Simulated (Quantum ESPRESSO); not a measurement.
Runs of Quantum ESPRESSO 7.5 on AlP. The structure is cubic, space group F-43m (No. 216). Conventional cell: a = 5.451 Å, b = 5.451 Å, c = 5.451 Å, α = 90.00°, β = 90.00°, γ = 90.00°. P (site symmetry -43m) is surrounded by 4 Al at 2.36 Å. Al (site symmetry -43m) is surrounded by 4 P at 2.36 Å. 

| task | level | potentials or basis | cutoff (eV) | form of the LDA correlation | gap on the mesh (eV) | pressure (GPa) | V0 of scaled cells (Å³/atom) | B0 (GPa) |
| --- | --- | --- | --- | --- | --- | --- | --- | --- |
| band structure | PBE | PseudoDojo 0.4.1 SR PBE standard | 599 | - | 1.57 | (c) | - | - |
| equation of state | LDA | PseudoDojo 0.4.1 SR LDA standard | 653 | PW92 | - | - | 19.98 | (b) |
| band structure | LDA | PseudoDojo 0.4.1 SR LDA standard | 653 | PW92 | 1.44 | -1.2 | - | - |
| equation of state | PBE+D3(BJ) | PseudoDojo 0.4.1 SR PBE standard | 599 | - | - | - | (a) | 88 |

Alike in all rows: no spin polarisation; cell as given; k mesh 8 × 8 × 8; smearing fermi-dirac 0.05 eV.

Fill in the values left out.

(a) 20.30; (b) 89; (c) 2.7.

Caveats: some levels on the path didn't converge (some runs).

Wall times with 2 atoms in the input: PBE band structure, 13 s; LDA band structure, 22 s; PBE+D3(BJ) equation of state, 33 s; LDA equation of state, 43 s. They ran on one thread of Arm Neoverse V1. Launch command of the longest: `OMP_NUM_THREADS=1 pw.x -in pw.in > pw.out`. This isn't a like-for-like benchmark. The hosts were shared with other jobs.
